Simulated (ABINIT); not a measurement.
The system is Sn2Pt.

```
CELL_PARAMETERS angstrom
0.00000 3.21250 3.21250
3.21250 0.00000 3.21250
3.21250 3.21250 0.00000
ATOMIC_POSITIONS crystal
Pt 0.00000 0.00000 0.00000
Sn 0.75000 0.75000 0.75000
Sn 0.25000 0.25000 0.25000
```

Base run:

```yaml
Program: ABINIT 10.8.3 (patched build)
Functional: WC
Potentials_or_basis: JTH PAW PBE v2.0
Cutoff: 707 eV
k_mesh: 7 × 7 × 7
Occupations: fermi-dirac, width 0.05 eV
Spin: no spin polarisation
```

Its results: band gap on the k mesh none (metal or under the smearing width); pressure 1.9 GPa.

Question: The run is repeated on the same cell with these changes: functional from WC to PW91. What comes out?

Answer: Band gap on the k mesh none (metal or under the smearing width); pressure 6.1 GPa.

PW91 binds less tightly than WC, so the same cell stands under more pressure.

Caveats: the PAW data sets were made with another functional, which shifts forces and pressure a little.

Wall time of the runs with 3 atoms in the input: PW91 single point, 95 s; WC single point, 2.1 min. They ran on one thread of Arm Neoverse V1. Launch command: `abinit run.abi > log 2>&1`. Each time covers all that its run computed. The hosts were shared with other jobs, which can slow a run.
